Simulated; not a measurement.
Mg$_{2}$Sn: settings compared

The command:

```bash
dft run input.yaml --threads 1 --pin off --max-ram 2560MiB --backend cpu --events-out ev --progress --plain --runs-dir out
```

Input:

```yaml
crystal:
  lattice:
    - [0.0, 3.408457, 3.408457]
    - [3.408457, 0.0, 3.408457]
    - [3.408457, 3.408457, 0.0]
  atoms:
    - { symbol: Sn, position: [0.0, 0.0, 0.0] }
    - { symbol: Mg, position: [0.25, 0.25, 0.25] }
    - { symbol: Mg, position: [0.75, 0.75, 0.75] }
  symmetry: { tolerance: 0.0003 }
kpoints:
  mp_grid: { grid: [5, 5, 5], shift: [0, 0, 0] }
magnetization:
  spin_polarized: false
scf:
  occupations: { method: fermi_dirac, width: 0.0249 }
hamiltonian:
  pseudopotentials: { kind: paw }
  xc: pbe
basis:
  ecutwfc: 420
output:
  forces: true
  stress: true
  eigenvalues: true
```

Origin of the cell: a database entry, scaled a little.

Output of this run (shortened):

```
SCF iter   1: F=—  HF=-9872.325296 eV  Δρ=2.53e-3  dr2=1.29e-2
SCF iter   2: F=—  HF=-9872.320814 eV  Δρ=9.16e-4  dr2=6.26e-4
SCF iter   3: F=—  HF=-9872.320864 eV  Δρ=4.10e-4  dr2=9.62e-5
SCF iter   4: F=—  HF=-9872.320900 eV  Δρ=5.02e-5  dr2=3.22e-6
SCF iter   5: F=-9872.320900 eV  HF=-9872.320900 eV  Δρ=1.17e-5  dr2=7.83e-8
SCF iter   6: F=-9872.320900 eV  HF=-9872.320900 eV  Δρ=2.34e-6  dr2=3.14e-9
SCF 1 converged in 6 iterations: F = -9872.320900 eV  dr2 = 3.14e-9
SCF converged after 6 iterations
Free energy (F): -9872.320900 eV
Harris-Foulkes:  -9872.320900 eV  (|F-HF|=3.39e-9)
Internal energy: -9872.319037 eV  (E = F + TS)
E sigma→0 (E₀):  -9872.319968 eV
Entropy (-TS):   -0.001863 eV (-0.621 meV/atom)
Fermi energy:    6.729616 eV
--- Per-component energies (eV) ---
  E_band       = -834.747342
  E_kinetic    = 338.521533
  E_local      = -4422.781200  (includes V_loc(G=0)·N_el)
  E_nonlocal   = 159.061899
  E_hartree    = 1838.314418
  E_xc         = -439.365386
  E_vxc        = -169.665490  (∫ρ·V_xc dr)
  E_paw        = -4723.983549  (= ΣΔE_a)
  E_vpaw       = -416.514556  (= ΣTr[D̂ρ^β])
  E_aug_tail   = -0.000003  (compensation charges beyond the density's cutoff)
  E_ewald      = -2622.086747
  E_smearing   = -0.001863  (= −TS)
  Σ components = -9872.320900   (vs F -9872.320900, Δ=0.00e0)
--- Forces (eV/Å), atoms counted from 1 ---
  atom   1  Sn    -0.000000     0.000000     0.000000
  atom   2  Mg     0.000000     0.000000     0.000000
  atom   3  Mg     0.000000     0.000000     0.000000
  max |Σ_I F_I| component: 6.48e-17 eV/Å
--- Stress (GPa, compression-positive) ---
       -0.021502      -0.000000       0.000000
       -0.000000      -0.021502      -0.000000
        0.000000       0.000000      -0.021502
  P = ⅓ Tr σ = -0.0215 GPa (-0.215 kbar)
```

The same input was run again with these changes:

1. `scf.mixing.preconditioner` default → kerker; `kpoints.mp_grid.grid` [5, 5, 5] → [6, 6, 6]; `scf.convergence.dr2_threshold` default → 1.0e-11
2. `hamiltonian.xc` pbe → r2scan
3. `scf.occupations.method` fermi_dirac → gaussian; `scf.occupations.width` 0.0249 → 0.025; `scf.lower_state_search` default → standard
4. `basis.ecutrho_ratio` default → 1; `scf.max_iter` default → 60

```
 run        end  SCF iterations  P (GPa)  max force component (eV/Å)  moment (μB)  ΔE(σ→0) (meV/atom)
base  converged               6    -0.02                       0.000            –                   0
   1  converged              10    -0.04                       0.000            –              -15.14
   2  converged               6    -1.14                       0.000            –                   –
   3  converged               6    -0.01                       0.000            –                0.15
   4  converged               6     3.59                       0.000            –             -115.46
```

Energies are compared only where functional, datasets, charge and starting cell are the same.

Not properties of the system: run 4 (a density cutoff below four times the waves').

Caveats of the base run: the k mesh is coarse if the cell is a metal.

Run 2: the cutoff lies below the datasets' advice.
Run 4: the cutoff lies below the datasets' advice.

The base run ran for 1.3 s on 1 thread of Arm Neoverse V1 (shared host), peak memory 0.31 GiB, from the program's own first density.
